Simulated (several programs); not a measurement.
**CsCl (Fm-3m) from semi-empirical methods to plane-wave DFT**

CsCl (Fm-3m) from a database of computed structures, relaxed with r2SCAN in the unnamed code, was computed with several methods. It is cubic, Fm-3m (No. 225); conventional cell a = 7.004 Å, 42.95 Å³ an atom. Around Cs lie 6 Cl at 3.50 Å; around Cl lie 6 Cs at 3.50 Å. Calculated for a static, non-magnetic cell.

```cif
data_structure
_symmetry_space_group_name_H-M 'Fm-3m'
_symmetry_Int_Tables_number 225
_cell_length_a 7.0042
_cell_length_b 7.0042
_cell_length_c 7.0042
_cell_angle_alpha 90.000
_cell_angle_beta 90.000
_cell_angle_gamma 90.000
_cell_volume 343.62
loop_
_atom_site_label
_atom_site_type_symbol
_atom_site_symmetry_multiplicity
_atom_site_Wyckoff_symbol
_atom_site_fract_x
_atom_site_fract_y
_atom_site_fract_z
_atom_site_occupancy
Cs1 Cs 4 a 0.00000 0.00000 0.00000 1
Cl1 Cl 4 b 0.50000 0.00000 0.00000 1
```

Gaps and times are for a single point on this cell; volume and bulk modulus come from each method's own relaxation or energy curve at fixed shape. Times are rough, from shared hosts (AMD EPYC 7R13 Processor; Arm Neoverse N1; Arm Neoverse V1), and each method has its own mesh and cell size. A star marks a curve whose lowest point is an end point. PM6 (MOPAC), PM7 (MOPAC), GFN1-xTB (tblite), GFN2-xTB (tblite) treat a cluster of cells at its zone centre, which samples few k points: where these miss a band edge, the gap comes out too large for that reason alone. Gaps from k meshes are read at a limited set of points (mesh, symmetry points, PBE's band edges), so each method's own least gap may be somewhat smaller. Force fields have no electrons; where one was fitted to this phase, its volume and modulus reflect the fit. xTB and the PM methods were fitted mostly to molecules, and can miss a solid's gap by electronvolts. Minimal bases can be far off for gaps. Times of the plane-wave rungs are withheld (a dash), since they come from other jobs, hosts and meshes; the meshes of hybrids and Hartree-Fock don't converge their gaps to the digits shown. GLLB-SC's gap includes the derivative discontinuity. G0W0 is at finite bands, cutoff and mesh. d marks a direct gap, i an indirect one (no mark: not told apart), a dash a value that wasn't computed or didn't pass its checks.

```
                               method              kind  gap (eV)  own volume (Å³/atom)  bulk modulus (GPa)  atoms computed  processor time
                               PBEsol         semilocal         –                 41.06                   –               2               –
                  ffield.eim (LAMMPS)       force field         –                     –                   –               2               –
     light PBE (260 eV, its own mesh)  light plane-wave    4.90 i                     –                   –               2          0.63 s
                                  LDA         semilocal    4.49 i                 38.23                   –               2               –
                                  PBE         semilocal    4.93 i                 44.27                  12               2               –
                    GFN1-xTB (tblite)     tight binding      4.44                     –                   –         cluster               –
                          PM7 (MOPAC)    semi-empirical      6.05                     –                   –         cluster               –
                          PM6 (MOPAC)    semi-empirical      8.64                     –                   –         cluster               –
                    GFN2-xTB (tblite)     tight binding      3.40                 41.46                   8         cluster               –
                               r2SCAN         semilocal    5.49 i                 42.95                  14               2               –
                       PBE/SZV (CP2K)       small basis    3.38 i                47.02*                   –               2               –
                       GLLB-SC (GPAW)   model potential      9.37                     –                   –               2               –
                              PBE+SOC         semilocal    4.85 i                     –                   –               2               –
   G0W0@PBE (220 eV screening cutoff)         many-body      7.51                     –                   –               2               –
                      PBE/DZVP (CP2K)       small basis    4.90 i                 44.57                  13               2               –
               PBE/single zeta (GPAW)       small basis    4.73 d                     –                   –               2               –
                                HSE06            hybrid    6.17 i                 43.62                   –               2               –
                              r2SCANh            hybrid    6.16 i                     –                   –               2               –
  G0W0@PBE0 (220 eV screening cutoff)         many-body      8.32                     –                   –               2               –
                              LC-ωPBE            hybrid   11.48 i                     –                   –               2               –
                                 PBE0            hybrid    6.91 i                     –                   –               2               –
G0W0@r2SCAN (300 eV screening cutoff)         many-body      7.88                     –                   –               2               –
                             DDH-PBE0            hybrid    8.25 i                     –                   –               2               –
 G0W0@HSE06 (220 eV screening cutoff)         many-body      8.09                     –                   –               2               –
   G0W0@LDA (140 eV screening cutoff)         many-body      7.28                     –                   –               2               –
                            HSE06+SOC            hybrid    6.09 i                     –                   –               2               –
```

Against HSE06 (6.17 eV) the nearest gap at the points sampled is that of r2SCANh (-0.01 eV) and the farthest that of LC-ωPBE (+5.31 eV). HSE06 is only a yardstick of convenience: for gaps this wide it usually falls short of measured ones, so a larger value can be the better one.

Volumes against r2SCAN's: PBEsol -4.4 %, LDA -11.0 %, PBE +3.1 %, GFN2-xTB (tblite) -3.5 %, PBE/DZVP (CP2K) +3.8 %, HSE06 +1.5 %.

Only the rows marked +SOC include spin-orbit coupling.
